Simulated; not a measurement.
Space group R-3m:H (No. 166). a = 3.226 Å, b = 3.226 Å, c = 23.387 Å, α = 90.00°, β = 90.00°, γ = 120.00°
| atom | site | symmetry | x | y | z |
| --- | --- | --- | --- | --- | --- |
| Hf | 6c | 3m | 0.0000 | 0.0000 | 0.7793 |
| Hf | 3a | -3m | 0.0000 | 0.0000 | 0.0000 |
| N | 6c | 3m | 0.6667 | 0.3333 | 0.9448 |

Equation of state of this Hf$_{3}$N$_{2}$ structure (not necessarily the ground state), with shape and atoms relaxed at each volume where symmetry leaves them free. It has no gap at any of these volumes. Computed with DFT PBE, scalar-relativistic, plane waves, PAW.

Cutoff 420 eV; k points 12×12×12 on the computed 5-atom cell (Γ-centred); Gaussian smearing, width 0.10 eV; no spin polarisation.

```tsv
V (Å³/atom)	E − E(largest V) (meV/atom)	P (GPa)
12.362	85.45	34.34
12.784	9.24	23.78
13.205	-41.11	14.65
13.627	-69.06	6.77
14.048	-77.74	0.00
14.469	-69.87	-5.81
14.891	-47.86	-10.78
15.453	0.00	-16.28
```

Task: Fit a third-order Birch–Murnaghan equation to E(V).

Result: V0 = 14.05 Å³/atom, B0 = 208 GPa, B0' = 4.0.

Spin-orbit coupling is left out, which matters for the bands of heavy elements.

Wall times with 5 atoms in the input, where recorded: PBE fixed-volume relaxation (7 runs), 89 s to 2.1 min each on one thread of Intel Xeon 6975P-C (Granite Rapids); PBE cell relaxation, 2.3 min on 2 threads of AMD EPYC 7R43 (Zen 3). This isn't a like-for-like benchmark. The hosts were shared, so the times are rough. The program was a development build.
